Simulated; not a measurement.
LiPd: one input, then a changed one

The cell is COD entry 1540314, as deposited and not checked against the literature; nothing was relaxed.

First run: DFT, PBE, all-electron LAPW, scalar-relativistic.

Command: `dft run input.yaml --threads 1 --pin off --max-ram 2048MiB --backend cpu --events-out ev --progress --plain --runs-dir out` The run took 89 s on 1 thread of Arm Neoverse N1 (shared host), peak memory 0.46 GiB.

```yaml
crystal:
  lattice:
    - [2.7669990074, 0.0, 0.0]
    - [-1.3834995037, 2.3962914327, 0.0]
    - [0.0, 0.0, 4.149]
  atoms:
    - { symbol: Li, position: [0.6666666667, 0.3333333333, 0.0] }
    - { symbol: Pd, position: [0.0, 0.0, 0.5] }
kpoints:
  mp_grid: { grid: [14, 14, 8] }
  band_path:
    path:
      - [0.0, 0.0, 0.0]
      - [0.5, 0.0, 0.0]
      - [0.3333333333, 0.3333333333, 0.0]
      - [0.0, 0.0, 0.0]
      - [0.0, 0.0, 0.5]
      - [0.5, 0.0, 0.5]
      - [0.3333333333, 0.3333333333, 0.5]
      - [0.0, 0.0, 0.5]
      - [0.5, 0.0, 0.5]
    npoints: 14
scf:
  occupations: { method: fermi_dirac, width: 0.05 }
hamiltonian:
  xc: pbe
  pseudopotentials: { kind: all_electron, lapw: { basis_error: 0.00025 } }
output:
  forces: true
  stress: true
  eigenvalues: true
  fatbands: true
  populations: true
  dos: { projected: true, de: 0.2, e_range: [-14, 8] }
```

Result: converged; pressure 2.32 GPa; 9 SCF iterations.

Spin polarisation is left out, and whether a magnetic state lies lower isn't shown here.

The input is then changed:

```diff
@@ -5,8 +5,8 @@
     - [0.0, 0.0, 4.149]
   atoms:
-    - { symbol: Li, position: [0.6666666667, 0.3333333333, 0.0] }
-    - { symbol: Pd, position: [0.0, 0.0, 0.5] }
+    - { symbol: Li, position: [0.6666666667, 0.3333333333, 0.0], spin: 0.2 }
+    - { symbol: Pd, position: [0.0, 0.0, 0.5], spin: 0.2 }
 kpoints:
-  mp_grid: { grid: [14, 14, 8] }
+  mp_grid: { grid: [18, 18, 10] }
   band_path:
     path:
@@ -30,6 +30,6 @@
   stress: true
   eigenvalues: true
-  fatbands: true
   populations: true
-  dos: { projected: true, de: 0.2, e_range: [-14, 8] }
+magnetization:
+  spin_polarized: true
```

Predict the outcome of the changed run.

It converged; pressure 2.35 GPa; moment 0.00 μB; 15 SCF iterations.
